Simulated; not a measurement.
**NaNbO$_{3}$ (Pm-3m)**

Level of theory: DFT PBE, scalar-relativistic, plane waves, PAW.

Cutoff 420 eV; k points 8×8×8 on the computed 5-atom cell (Γ-centred); Gaussian smearing, width 0.02 eV; no spin polarisation.

The structure is relaxed at this level of theory with its symmetry kept. Whether it is the stable form of this composition wasn't checked.

The structure is cubic, space group Pm-3m (No. 221). The conventional cell has a = 3.976 Å, b = 3.976 Å, c = 3.976 Å, α = 90.00°, β = 90.00°, γ = 90.00°. Around Na (site symmetry m-3m) lie 12 O at 2.81 Å. Nb (site symmetry m-3m) has 6 O at 1.99 Å as nearest neighbours. O (site symmetry 4/mmm) is surrounded by 2 Nb at 1.99 Å.

| Item | Value |
| --- | --- |
| Volume per atom | 12.57 Å³ |
| Formation energy from the elements' standard states (uncorrected) | -2.481 eV/atom |
| Kohn–Sham band gap | 1.65 eV |
| Löwdin character of the top 1 eV of the valence band | O 2p 98 % |
| Löwdin character of the lowest 1 eV of the conduction band | Nb 4d 86 %, O 2p 12 % |
| Bader charges (e) | Na (1 in the cell) 0.90, Nb (1 in the cell) 2.78, O (3 in the cell) -1.23 |

Symmetry holds off the tilts and polar distortions that many cubic perovskites undergo.

Cost: 1 run of about 0.7 core-minutes, on Intel Xeon Platinum 8488C (Sapphire Rapids) (shared hosts).